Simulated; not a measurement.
GdRh:

```
CELL_PARAMETERS angstrom
3.43500 0.00000 0.00000
0.00000 3.43500 0.00000
0.00000 0.00000 3.43500
ATOMIC_POSITIONS crystal
Gd 0.00000 0.00000 0.00000
Rh 0.50000 0.50000 0.50000
```

| Quantity | Value |
| --- | --- |
| Program | unnamed code |
| Task | relaxation of cell and atoms |
| Functional | PBEsol |
| Dispersion | D3(BJ) |
| Potentials or basis | built-in PAW |
| Cutoff | 420 eV (not typed: the program's choice for these potentials) |
| k mesh | 8 × 8 × 8 |
| Occupations | fermi-dirac, width 0.05 eV |
| Spin | collinear spin, ferromagnetic start |
| Starting moments | [7.0, 0.6] μB |

At the start: volume 20.27 Å³/atom.

How do energy, volume and symmetry change on relaxing?

It ends after 4 steps and the volume is 18.91 Å³/atom (-6.7 %); space group Pm-3m (No. 221, to 0.05 Å); moment 7.02 μB per cell.

The path:
| step | energy change (eV) | largest force (eV/Å) | volume (Å³) |
| --- | --- | --- | --- |
| 1 | 0.0000 | 0.0000 | 40.53 |
| 2 | -0.0690 | 0.0000 | 38.15 |
| 3 | -0.0703 | 0.0000 | 37.82 |
| 4 | -0.0694 | 0.0000 | 37.82 |

Final structure:
```yaml
crystal:
  lattice:
    - [3.35671, 0.00000, 0.00000]
    - [0.00000, 3.35671, 0.00000]
    - [0.00000, 0.00000, 3.35671]
  atoms:
    - { symbol: Gd, position: [0.00000, 0.00000, 0.00000] }
    - { symbol: Rh, position: [0.50000, 0.50000, 0.50000] }
```

Caveat: the plane-wave basis is chosen anew once the cell has moved, so the energies of steps on either side of that aren't comparable; without U or exact exchange the f levels are misplaced, which can shift volumes; pairwise dispersion overbinds metals, which lowers pressure and volume; the PAW data sets come from PBE, with cores solved anew for the run's functional, which leaves a small shift of forces and pressure.

Run time: the PBEsol+D3(BJ) cell relaxation behind this (2 atoms in its input) needed 5 s of wall time on 2 threads of AMD EPYC 9R45 (Zen 5), with a peak memory of 0.41 GiB. The command was `dft run input.yaml --threads 2 --pin off --max-ram 5632MiB --backend cpu --events-out ev --progress --plain --runs-dir out`. The host was shared, and the program was a development build.
